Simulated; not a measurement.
Crystal: TiAu.

```xyz
2
Lattice="3.2540 0.0000 0.0000 0.0000 3.2540 0.0000 0.0000 0.0000 3.2540" Properties=species:S:1:pos:R:3 pbc="T T T"
Au    0.0000    0.0000    0.0000
Ti    1.6270    1.6270    1.6270
```

Measurements of this composition are mostly on another form, of space group No. 51.

Base run:

- Program: an electronic-structure code
- Functional: PBEsol
- Potentials or basis: all-electron LAPW, inner shells corrected to Dirac's equation
- Cutoff: 244 eV
- Density cutoff: 978 eV
- Basis error allowed: 0.001 eV/atom
- k mesh: 8 × 8 × 8
- Occupations: fermi-dirac, width 0.05 eV
- Spin: no spin polarisation

Its results: pressure -4.9 GPa.

**Question.** The run is repeated on the same cell with these changes: potentials or basis from all-electron LAPW, inner shells corrected to Dirac's equation to all-electron LAPW, non-relativistic. What comes out?

**Answer.** Pressure 11.0 GPa.

Caveats: relativity is left out, which matters for the heavier elements (some runs).

Not every run made on this cell is shown here.

Timing: of two timed runs behind this (PBEsol band structure; inputs of 2 atoms), the shorter took 14 s of wall time and the longer 15 s, on one thread of AMD EPYC 7R43 (Zen 3). The hosts were shared, and the program was a development build.
